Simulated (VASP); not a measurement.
# PbTe: an input that fails (parallel tempering)

PbTe, Pm-3m (no. 221), 16 atoms in the cell.

01/INCAR:
```
GGA = PE
PREC = Normal
ENCUT = 200
EDIFF = 1e-05
NELMIN = 4
NELM = 60
ALGO = Normal
LREAL = Auto
LASPH = .TRUE.
ISMEAR = 0
SIGMA = 0.05
ISYM = 0
LWAVE = .FALSE.
LCHARG = .FALSE.
IBRION = 0
NSW = 200
POTIM = 4.0
ISIF = 2
RANDOM_SEED = 733446 0 0
MDALGO = 3
LANGEVIN_GAMMA = 20 20
IMAGES = 3
LTEMPER = .TRUE.
NTEMPER = 5
TEBEG = 500
TEEND = 500
```

02/INCAR:
```
GGA = PE
PREC = Normal
ENCUT = 200
EDIFF = 1e-05
NELMIN = 4
NELM = 60
ALGO = Normal
LREAL = Auto
LASPH = .TRUE.
ISMEAR = 0
SIGMA = 0.05
ISYM = 0
LWAVE = .FALSE.
LCHARG = .FALSE.
IBRION = 0
NSW = 200
POTIM = 4.0
ISIF = 2
RANDOM_SEED = 733447 0 0
MDALGO = 3
LANGEVIN_GAMMA = 20 20
IMAGES = 3
LTEMPER = .TRUE.
NTEMPER = 5
TEBEG = 1000
TEEND = 1000
```

03/INCAR:
```
GGA = PE
PREC = Normal
ENCUT = 200
EDIFF = 1e-05
NELMIN = 4
NELM = 60
ALGO = Normal
LREAL = Auto
LASPH = .TRUE.
ISMEAR = 0
SIGMA = 0.05
ISYM = 0
LWAVE = .FALSE.
LCHARG = .FALSE.
IBRION = 0
NSW = 200
POTIM = 4.0
ISIF = 2
RANDOM_SEED = 733448 0 0
MDALGO = 3
LANGEVIN_GAMMA = 20 20
IMAGES = 3
LTEMPER = .TRUE.
NTEMPER = 5
TEBEG = 1500
TEEND = 1500
```

INCAR:
```
SYSTEM = TePb
ALGO     = Normal         ! electronic algorithm
EDIFF    = 1E-5           ! SCF threshold, eV
ENCUT    = 200            ! plane-wave cutoff, eV
GGA      = PE             ! functional
IBRION   = 0              ! ionic algorithm
IMAGES   = 3            
ISIF     = 2              ! what is computed and relaxed
ISMEAR   = 0              ! smearing method
ISYM     = 0            
LANGEVIN_GAMMA= 20 20        
LASPH    = .True.         ! aspherical terms in the spheres
LCHARG   = .False.        ! write CHGCAR
LREAL    = Auto         
LTEMPER  = .True.       
LWAVE    = .False.        ! write WAVECAR
MDALGO   = 3            
NELM     = 60             ! most SCF steps
NELMIN   = 4            
NSW      = 200            ! ionic steps
NTEMPER  = 5            
POTIM    = 4.0            ! step
PREC     = Normal         ! precision mode
RANDOM_SEED= 733446 0 0   
SIGMA    = 0.05           ! smearing width, eV
TEBEG    = 500          
TEEND    = 500           
```

KPOINTS:
```
k-points
0
Gamma
  1 1 1
```

01/POSCAR:
```
TePb
1.0
    8.0045740000      0.0000000000      0.0000000000
    0.0000000000      8.0045740000      0.0000000000
    0.0000000000      0.0000000000      8.0045740000
Pb Te
8 8
Direct
    0.0000000000      0.0000000000      0.0000000000
    0.0000000000      0.0000000000      0.5000000000
    0.0000000000      0.5000000000      0.0000000000
    0.0000000000      0.5000000000      0.5000000000
    0.5000000000      0.0000000000      0.0000000000
    0.5000000000      0.0000000000      0.5000000000
    0.5000000000      0.5000000000      0.0000000000
    0.5000000000      0.5000000000      0.5000000000
    0.2500000000      0.2500000000      0.2500000000
    0.2500000000      0.2500000000      0.7500000000
    0.2500000000      0.7500000000      0.2500000000
    0.2500000000      0.7500000000      0.7500000000
    0.7500000000      0.2500000000      0.2500000000
    0.7500000000      0.2500000000      0.7500000000
    0.7500000000      0.7500000000      0.2500000000
    0.7500000000      0.7500000000      0.7500000000
```

02/POSCAR:
```
TePb
1.0
    8.0045740000      0.0000000000      0.0000000000
    0.0000000000      8.0045740000      0.0000000000
    0.0000000000      0.0000000000      8.0045740000
Pb Te
8 8
Direct
    0.0000000000      0.0000000000      0.0000000000
    0.0000000000      0.0000000000      0.5000000000
    0.0000000000      0.5000000000      0.0000000000
    0.0000000000      0.5000000000      0.5000000000
    0.5000000000      0.0000000000      0.0000000000
    0.5000000000      0.0000000000      0.5000000000
    0.5000000000      0.5000000000      0.0000000000
    0.5000000000      0.5000000000      0.5000000000
    0.2500000000      0.2500000000      0.2500000000
    0.2500000000      0.2500000000      0.7500000000
    0.2500000000      0.7500000000      0.2500000000
    0.2500000000      0.7500000000      0.7500000000
    0.7500000000      0.2500000000      0.2500000000
    0.7500000000      0.2500000000      0.7500000000
    0.7500000000      0.7500000000      0.2500000000
    0.7500000000      0.7500000000      0.7500000000
```

03/POSCAR:
```
TePb
1.0
    8.0045740000      0.0000000000      0.0000000000
    0.0000000000      8.0045740000      0.0000000000
    0.0000000000      0.0000000000      8.0045740000
Pb Te
8 8
Direct
    0.0000000000      0.0000000000      0.0000000000
    0.0000000000      0.0000000000      0.5000000000
    0.0000000000      0.5000000000      0.0000000000
    0.0000000000      0.5000000000      0.5000000000
    0.5000000000      0.0000000000      0.0000000000
    0.5000000000      0.0000000000      0.5000000000
    0.5000000000      0.5000000000      0.0000000000
    0.5000000000      0.5000000000      0.5000000000
    0.2500000000      0.2500000000      0.2500000000
    0.2500000000      0.2500000000      0.7500000000
    0.2500000000      0.7500000000      0.2500000000
    0.2500000000      0.7500000000      0.7500000000
    0.7500000000      0.2500000000      0.2500000000
    0.7500000000      0.2500000000      0.7500000000
    0.7500000000      0.7500000000      0.2500000000
    0.7500000000      0.7500000000      0.7500000000
```

Commands:
```
cat potpaw_PBE.64/Pb/POTCAR potpaw_PBE.64/Te/POTCAR > POTCAR
mpirun -np 4 vasp_gam > vasp.out
```

VASP stops with:
```
M_divide: can not subdivide            4 nodes by           3
```

Cause: ranks not divisible by the images.

The VASP run behind this (16 atoms in its input) lasted 0.4 s of wall time on 4 MPI ranks of Intel Xeon 6975P-C (Granite Rapids). The host was shared with other jobs, which can slow a run.
